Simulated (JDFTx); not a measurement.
# AlP (F-43m) in JDFTx: settings compared

Aim: see how the results for AlP move with the level of theory and the settings. Levels: LDA, PBEsol. Tasks: single point.

All numbers are computed with JDFTx 1.7.0 (patched build); they aren't measurements. Logs are shortened: lines on timing, memory, paths and dates and some standing lists are left out, and cuts for length are marked. The log counts tension as positive stress, the text compression.

**1. The structure**

It takes space group F-43m (No. 216, cubic). The conventional cell has a = 5.451 Å, b = 5.451 Å, c = 5.451 Å, α = 90.00°, β = 90.00°, γ = 90.00°. Around P (site symmetry -43m) lie 4 Al at 2.36 Å. Around Al (site symmetry -43m) lie 4 P at 2.36 Å.

**2. Single point, LDA**

Input file AlP.in:

```
include AlP.lattice
coords-type Lattice
include AlP.ionpos

ion-species pseudo/P.upf
ion-species pseudo/Al.upf
elec-cutoff 40 320
elec-ex-corr lda-PW
kpoint-folding 4 4 4
elec-smearing Fermi 0.0018374661
elec-n-bands 14
electronic-SCF nIterations 100 energyDiffThreshold 1e-09
electronic-minimize nIterations 30 energyDiffThreshold 1e-7
converge-empty-states yes
forces-output-coords Cartesian

dump-name run.$VAR
dump End Ecomponents EigStats BandEigs Kpoints Forces Stress ElecDensity KEdensity
```

Input file AlP.lattice:

```
lattice \
    0.0000000000     5.1504485527     5.1504485527 \
    5.1504485527     0.0000000000     5.1504485527 \
    5.1504485527     5.1504485527     0.0000000000
```

Input file AlP.ionpos:

```
ion P      0.7500000000     0.7500000000     0.7500000000 1
ion Al     0.0000000000     0.0000000000     0.0000000000 1
```

Potentials or basis: SG15-PBE-1.2 with smoothed tails.

On the command line:

```console
$ jdftx -c 1 -i AlP.in -o AlP.out
```

What it wrote:

```text
*************** JDFTx 1.7.0 (patched build) ***************

Input parsed successfully to the following command list (including defaults):
[... the input with its defaults ...]

---------- Setting up symmetries ----------

Found 48 point-group symmetries of the bravais lattice
Found 24 space-group symmetries with basis
Applied RMS atom displacement 0 bohrs to make symmetries exact.

---------- Initializing the Grid ----------
R =
[            0      5.15045      5.15045  ]
[      5.15045            0      5.15045  ]
[      5.15045      5.15045            0  ]
unit cell volume = 273.253
G =
[  -0.609965   0.609965   0.609965  ]
[   0.609965  -0.609965   0.609965  ]
[   0.609965   0.609965  -0.609965  ]
Minimum fftbox size, Smin = [  60  60  60  ]
Chosen fftbox size, S = [  60  60  60  ]

---------- Initializing tighter grid for wavefunction operations ----------
R =
[            0      5.15045      5.15045  ]
[      5.15045            0      5.15045  ]
[      5.15045      5.15045            0  ]
unit cell volume = 273.253
G =
[  -0.609965   0.609965   0.609965  ]
[   0.609965  -0.609965   0.609965  ]
[   0.609965   0.609965  -0.609965  ]
Minimum fftbox size, Smin = [  44  44  44  ]
Chosen fftbox size, S = [  48  48  48  ]

---------- Exchange Correlation functional ----------
Initalized Slater LDA exchange.
Initalized Perdew-Wang LDA correlation.

---------- Setting up pseudopotentials ----------
Width of ionic core gaussian charges (only for fluid interactions / plotting) set to 0

Reading pseudopotential file 'pseudo/P.upf':
  'P' pseudopotential, 'PBE' functional
  WARNING: this pseudopotential is for another kind of functional than that of the calculation, 'lda-PW'.
  Generated using ONCVPSP code by D. R. Hamann
  5 valence electrons, 0 orbitals, 4 projectors, 602 radial grid points, with lMax = 1
  Core radius for overlap checks: 1.79 bohrs.

Reading pseudopotential file 'pseudo/Al.upf':
  'Al' pseudopotential, 'PBE' functional
  WARNING: this pseudopotential is for another kind of functional than that of the calculation, 'lda-PW'.
  Generated using ONCVPSP code by D. R. Hamann
  11 valence electrons, 0 orbitals, 4 projectors, 602 radial grid points, with lMax = 1
  Core radius for overlap checks: 2.11 bohrs.

Initialized 2 species with 2 total atoms.

Folded 1 k-points by 4x4x4 to 64 k-points.

---------- Setting up k-points, bands, fillings ----------
Adding inversion symmetry to k-mesh for non-inversion-symmetric unit cell.
Reduced to 8 k-points under symmetry.
Computing the number of bands and number of electrons
Calculating initial fillings.
nElectrons:  16.000000   nBands: 14   nStates: 8

----- Setting up reduced wavefunction bases (one per k-point) -----
average nbasis = 3302.734 , ideal nbasis = 3301.788

---------- Setting up ewald sum ----------
Optimum gaussian width for ewald sums = 2.339245 bohr.
Real space sum over 1331 unit cells with max indices [  5  5  5  ]
Reciprocal space sum over 2197 terms with max indices [  6  6  6  ]

---------- Allocating electronic variables ----------
Initializing wave functions:  (No orbitals for LCAO)  bandwidth-limited random numbers

Setting the auxilliary hamiltonian equal to the subspace hamiltonian.

-------- Electronic minimization -----------
Will mix electronic density at each iteration.
	FillingsUpdate:  mu: +0.739489939  nElectrons: 16.000000
	FillingsUpdate:  mu: -0.371218302  nElectrons: 16.000000
SCF: Cycle:  0   F: -63.148506856525337   dF: -3.142e+01   |Residual|: 2.678e+00   |deigs|: 2.782e+00
	FillingsUpdate:  mu: -0.220147272  nElectrons: 16.000000
SCF: Cycle:  1   F: -70.785985534111987   dF: -7.637e+00   |Residual|: 2.818e+00   |deigs|: 2.575e-01
	FillingsUpdate:  mu: -0.175746219  nElectrons: 16.000000
SCF: Cycle:  2   F: -71.050817812539023   dF: -2.648e-01   |Residual|: 2.551e+00   |deigs|: 4.394e-01
	FillingsUpdate:  mu: +0.234144502  nElectrons: 16.000000
SCF: Cycle:  3   F: -74.877818136851090   dF: -3.827e+00   |Residual|: 1.769e+00   |deigs|: 1.698e+00
	FillingsUpdate:  mu: +0.226807678  nElectrons: 16.000000
SCF: Cycle:  4   F: -74.950744594464936   dF: -7.293e-02   |Residual|: 1.436e+00   |deigs|: 4.155e-02
	FillingsUpdate:  mu: +0.246667975  nElectrons: 16.000000
SCF: Cycle:  5   F: -75.539235432478748   dF: -5.885e-01   |Residual|: 9.297e-01   |deigs|: 6.661e-01
	FillingsUpdate:  mu: +0.248591477  nElectrons: 16.000000
SCF: Cycle:  6   F: -75.435759896125589   dF: +1.035e-01   |Residual|: 8.680e-01   |deigs|: 2.782e-02
	FillingsUpdate:  mu: +0.243166786  nElectrons: 16.000000
SCF: Cycle:  7   F: -75.159569187426385   dF: +2.762e-01   |Residual|: 1.389e+00   |deigs|: 7.038e-01
	FillingsUpdate:  mu: +0.247191526  nElectrons: 16.000000
SCF: Cycle:  8   F: -75.409892525329667   dF: -2.503e-01   |Residual|: 9.171e-01   |deigs|: 1.460e-01
	FillingsUpdate:  mu: +0.253467145  nElectrons: 16.000000
SCF: Cycle:  9   F: -75.611628157628616   dF: -2.017e-01   |Residual|: 3.810e-01   |deigs|: 1.725e-01
	FillingsUpdate:  mu: +0.254612939  nElectrons: 16.000000
SCF: Cycle: 10   F: -75.646541500736618   dF: -3.491e-02   |Residual|: 2.066e-01   |deigs|: 6.040e-02
	FillingsUpdate:  mu: +0.254840869  nElectrons: 16.000000
SCF: Cycle: 11   F: -75.656910207240685   dF: -1.037e-02   |Residual|: 1.345e-02   |deigs|: 6.012e-02
	FillingsUpdate:  mu: +0.254788581  nElectrons: 16.000000
SCF: Cycle: 12   F: -75.656953945167544   dF: -4.374e-05   |Residual|: 1.354e-02   |deigs|: 1.240e-03
	FillingsUpdate:  mu: +0.254725897  nElectrons: 16.000000
SCF: Cycle: 13   F: -75.656952863442214   dF: +1.082e-06   |Residual|: 1.197e-02   |deigs|: 1.026e-03
	FillingsUpdate:  mu: +0.254705862  nElectrons: 16.000000
SCF: Cycle: 14   F: -75.656948644397573   dF: +4.219e-06   |Residual|: 1.317e-02   |deigs|: 7.638e-04
	FillingsUpdate:  mu: +0.254803492  nElectrons: 16.000000
SCF: Cycle: 15   F: -75.656917239622175   dF: +3.140e-05   |Residual|: 2.025e-02   |deigs|: 2.701e-03
	FillingsUpdate:  mu: +0.254841520  nElectrons: 16.000000
SCF: Cycle: 16   F: -75.656865836865194   dF: +5.140e-05   |Residual|: 2.928e-02   |deigs|: 1.615e-03
	FillingsUpdate:  mu: +0.254851959  nElectrons: 16.000000
SCF: Cycle: 17   F: -75.656843624714440   dF: +2.221e-05   |Residual|: 3.239e-02   |deigs|: 5.947e-04
	FillingsUpdate:  mu: +0.254798435  nElectrons: 16.000000
SCF: Cycle: 18   F: -75.656930825505682   dF: -8.720e-05   |Residual|: 1.641e-02   |deigs|: 3.072e-03
	FillingsUpdate:  mu: +0.254769283  nElectrons: 16.000000
SCF: Cycle: 19   F: -75.656954458384263   dF: -2.363e-05   |Residual|: 7.721e-03   |deigs|: 1.545e-03
	FillingsUpdate:  mu: +0.254757047  nElectrons: 16.000000
SCF: Cycle: 20   F: -75.656959615084972   dF: -5.157e-06   |Residual|: 3.981e-03   |deigs|: 6.361e-04
	FillingsUpdate:  mu: +0.254738954  nElectrons: 16.000000
SCF: Cycle: 21   F: -75.656961615115208   dF: -2.000e-06   |Residual|: 2.996e-04   |deigs|: 7.650e-04
	FillingsUpdate:  mu: +0.254740340  nElectrons: 16.000000
SCF: Cycle: 22   F: -75.656961774588481   dF: -1.595e-07   |Residual|: 9.159e-05   |deigs|: 6.420e-05
	FillingsUpdate:  mu: +0.254739716  nElectrons: 16.000000
SCF: Cycle: 23   F: -75.656961791310721   dF: -1.672e-08   |Residual|: 4.729e-05   |deigs|: 2.336e-05
	FillingsUpdate:  mu: +0.254739913  nElectrons: 16.000000
SCF: Cycle: 24   F: -75.656961795161649   dF: -3.851e-09   |Residual|: 1.065e-05   |deigs|: 1.443e-05
	FillingsUpdate:  mu: +0.254739681  nElectrons: 16.000000
SCF: Cycle: 25   F: -75.656961795954544   dF: -7.929e-10   |Residual|: 4.690e-06   |deigs|: 5.270e-06
	FillingsUpdate:  mu: +0.254739620  nElectrons: 16.000000
SCF: Cycle: 26   F: -75.656961796187204   dF: -2.327e-10   |Residual|: 1.117e-05   |deigs|: 2.708e-06
SCF: Converged (|Delta E|<1.000000e-09 for 2 iters).

Setting wave functions to eigenvectors of Hamiltonian
Converging empty states (this may take a while):
EmptyStates: None of the convergence criteria satisfied.
|deigs|: 1.702e-04

# Stress tensor in Cartesian coordinates [Eh/a0^3]:
[  4.16118e-06            0            0  ]
[            0  4.16118e-06            0  ]
[            0            0  4.16118e-06  ]

# Ionic positions in lattice coordinates:
ion P   0.750000000000000   0.750000000000000   0.750000000000000 1
ion Al   0.000000000000000   0.000000000000000   0.000000000000000 1

# Forces in Cartesian coordinates:
force P   0.000000000000000  -0.000000000000000   0.000000000000000 1
force Al   0.000000000000000   0.000000000000000  -0.000000000000000 1

# Energy components:
   Eewald =      -36.7736330036023631
       EH =       22.6987848751345815
     Eloc =      -70.5820649534900468
      Enl =      -13.6926064168640629
      Exc =       -9.3251378795471851
       KE =       32.0176955880585652
-------------------------------------
     Etot =      -75.6569617903105041
       TS =        0.0000000058767058
-------------------------------------
        F =      -75.6569617961872041

IonicMinimize: Iter:   0  F: -75.656961796187204  |grad|_K:  7.601e-36
IonicMinimize: Converged (|grad|_K<1.000000e-04).

Dumping 'run.eigStats' ...
	eMin: -3.514987 at state 3 ( [ +0.000000 +0.250000 +0.250000 ] spin 0 )
	HOMO: +0.229631 at state 0 ( [ +0.000000 +0.000000 +0.000000 ] spin 0 )
	mu  : +0.254740
	LUMO: +0.279848 at state 6 ( [ +0.000000 +0.500000 +0.500000 ] spin 0 )
	eMax: +0.671323 at state 6 ( [ +0.000000 +0.500000 +0.500000 ] spin 0 )
	HOMO-LUMO gap: +0.050217
	Optical gap  : +0.114078 at state 0 ( [ +0.000000 +0.000000 +0.000000 ] spin 0 )
WARNING: the last solve of the electrons (or of bands or displaced states from it) ended unconverged.
Done!
[note: mu as printed may lie anywhere between the filled and the empty levels]
```

Wall time 48 s (1 thread of Arm Neoverse V1, shared host); peak memory 0.1 GiB.

Results:

```yaml
Free_energy: -2058.7308 eV
Pressure: -0.1 GPa
Band_gap_on_the_k_mesh: 1.37 eV, indirect (least direct gap 3.10 eV)
```

Caveat: the k mesh is coarse (spacing up to 0.50 Å⁻¹), so the values aren't converged; the empty levels aren't tightly converged; the potentials were made for another functional, which shifts forces and pressure.

**3. Single point, PBEsol**

Edit AlP.in of step 2 so:

```diff
@@ -7,3 +7,3 @@
 elec-cutoff 40 320
-elec-ex-corr lda-PW
+elec-ex-corr gga-PBEsol
 kpoint-folding 4 4 4
```

AlP.lattice is that of step 2.

AlP.ionpos is that of step 2.

Potentials or basis: SG15-PBE-1.2 with smoothed tails.

On the command line:

```console
$ jdftx -c 1 -i AlP.in -o AlP.out
```

What it wrote:

```text
*************** JDFTx 1.7.0 (patched build) ***************

Input parsed successfully to the following command list (including defaults):
[... the input with its defaults ...]

---------- Setting up symmetries ----------

Found 48 point-group symmetries of the bravais lattice
Found 24 space-group symmetries with basis
Applied RMS atom displacement 0 bohrs to make symmetries exact.

---------- Initializing the Grid ----------
R =
[            0      5.15045      5.15045  ]
[      5.15045            0      5.15045  ]
[      5.15045      5.15045            0  ]
unit cell volume = 273.253
G =
[  -0.609965   0.609965   0.609965  ]
[   0.609965  -0.609965   0.609965  ]
[   0.609965   0.609965  -0.609965  ]
Minimum fftbox size, Smin = [  60  60  60  ]
Chosen fftbox size, S = [  60  60  60  ]

---------- Initializing tighter grid for wavefunction operations ----------
[... 102 lines left out ...]
	FillingsUpdate:  mu: +0.258528156  nElectrons: 16.000000
SCF: Cycle: 22   F: -75.721118234340253   dF: -3.328e-11   |Residual|: 4.683e-06   |deigs|: 7.005e-06
SCF: Converged (|Delta E|<1.000000e-09 for 2 iters).

Setting wave functions to eigenvectors of Hamiltonian
Converging empty states (this may take a while): |deigs|: 1.610e-04

# Stress tensor in Cartesian coordinates [Eh/a0^3]:
[ -5.84101e-05            0            0  ]
[            0 -5.84101e-05            0  ]
[            0            0 -5.84101e-05  ]

# Ionic positions in lattice coordinates:
ion P   0.750000000000000   0.750000000000000   0.750000000000000 1
ion Al   0.000000000000000   0.000000000000000   0.000000000000000 1

# Forces in Cartesian coordinates:
force P  -0.000000000000000  -0.000000000000000   0.000000000000000 1
force Al  -0.000000000000000   0.000000000000000   0.000000000000000 1

# Energy components:
   Eewald =      -36.7736330036023631
       EH =       22.6737819834581273
     Eloc =      -70.5688917033805154
      Enl =      -13.7310394736213510
      Exc =       -9.3970101968347812
       KE =       32.0756741645207057
-------------------------------------
     Etot =      -75.7211182294601883
       TS =        0.0000000048800602
-------------------------------------
        F =      -75.7211182343402527

IonicMinimize: Iter:   0  F: -75.721118234340253  |grad|_K:  4.940e-35
IonicMinimize: Converged (|grad|_K<1.000000e-04).

Dumping 'run.eigStats' ...
	eMin: -3.524200 at state 3 ( [ +0.000000 +0.250000 +0.250000 ] spin 0 )
	HOMO: +0.233053 at state 0 ( [ +0.000000 +0.000000 +0.000000 ] spin 0 )
	mu  : +0.258528
	LUMO: +0.284003 at state 6 ( [ +0.000000 +0.500000 +0.500000 ] spin 0 )
	eMax: +0.675988 at state 6 ( [ +0.000000 +0.500000 +0.500000 ] spin 0 )
	HOMO-LUMO gap: +0.050950
	Optical gap  : +0.117933 at state 0 ( [ +0.000000 +0.000000 +0.000000 ] spin 0 )
Done!
[note: mu as printed may lie anywhere between the filled and the empty levels]
```

Run time: 44 s. Hardware: 1 thread of Arm Neoverse V1, shared host; peak memory 0.11 GiB.

What came out:

| Property | Result |
| --- | --- |
| Free energy | -2060.4766 eV |
| Pressure | 1.7 GPa |
| Band gap on the k mesh | 1.39 eV, indirect (least direct gap 3.21 eV) |

Caveat: the k mesh is coarse (spacing up to 0.50 Å⁻¹), so the values aren't converged; the potentials were made for another functional, which shifts forces and pressure. A k mesh can miss the band edges.

**4. The reference run**

An earlier run on the cell as given: functional PBEsol; potentials or basis PseudoDojo-SR-PBEsol-0.4.1-standard with smoothed tails; cutoff 599 eV; density cutoff 4789 eV; k mesh 8 × 8 × 8; occupations fermi-dirac, width 0.05 eV; no spin polarisation.

- Pressure: 0.9 GPa
- Band gap on the k mesh: 1.43 eV, indirect (least direct gap 3.21 eV)
- Loewdin charges: P -0.31; Al +0.37 e

**5. Overview**

```tsv
level	potentials or basis	k mesh	cutoff (eV)	mesh quality	gap on the mesh (eV)	pressure (GPa)
LDA	SG15-PBE-1.2 with smoothed tails	4 × 4 × 4	1088	coarse	1.37	-0.1
PBEsol	SG15-PBE-1.2 with smoothed tails	4 × 4 × 4	1088	coarse	1.39	1.7
PBEsol	PseudoDojo-SR-PBEsol-0.4.1-standard with smoothed tails	8 × 8 × 8	599	not flagged	1.43	0.9
```

Alike in all rows: task single point; no spin polarisation; cell as given; smearing fermi-dirac 0.05 eV.

Caveats: some runs use coarse meshes; the empty levels aren't tightly converged (some runs); the potentials were made for another functional, which shifts forces and pressure (some runs).

Total energies depend on the potentials used, so only differences within one code and one set of settings carry meaning.
